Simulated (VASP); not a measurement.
# CuNi: single point with PBE

The system is CuNi.

```
Cu Ni
1.0
     1.25479    0.72445    4.13707
    -1.25479    0.72445    4.13707
     0.00000   -1.44890    4.13707
Cu Ni
1 1
Direct
  0.00000 0.00000 0.00000
  0.50000 0.50000 0.50000
```

The cell comes from a database or a generator and needn't be the stable form of this composition.

```yaml
Program: VASP 6.6.1
Task: single point
Functional: PBE
Potentials_or_basis: VASP PAW PBE potentials, release 64 (Cu, Ni)
Cutoff: 520 eV
k_mesh: 9 × 9 × 9
Occupations: gaussian, width 0.1 eV
Spin: no spin polarisation
Dipole_correction: no
Further_INCAR_settings: ALGO = Normal; EDIFF = 1e-07; NBANDS = 18
```

```yaml
Pressure: 0.6 GPa
Band_gap_on_the_k_mesh: none (metal or under the smearing width)
```

Levels at points of the mesh, in eV from the Fermi level:
| k point | band 9 | band 10 | band 11 | band 12 | band 13 | band 14 |
| --- | --- | --- | --- | --- | --- | --- |
| (0.00, 0.00, 0.00) | -1.27 | -0.53 | -0.24 | -0.24 | 5.00 | 22.01 |

It took 94 s on 1 thread of Intel(R) Xeon(R) Platinum 8259CL CPU @ 2.50GHz (Skylake/Cascade Lake) (shared host), peak memory 0.22 GiB.

Spin polarisation is off, so any magnetic state and its effect on volume and gap are missing.
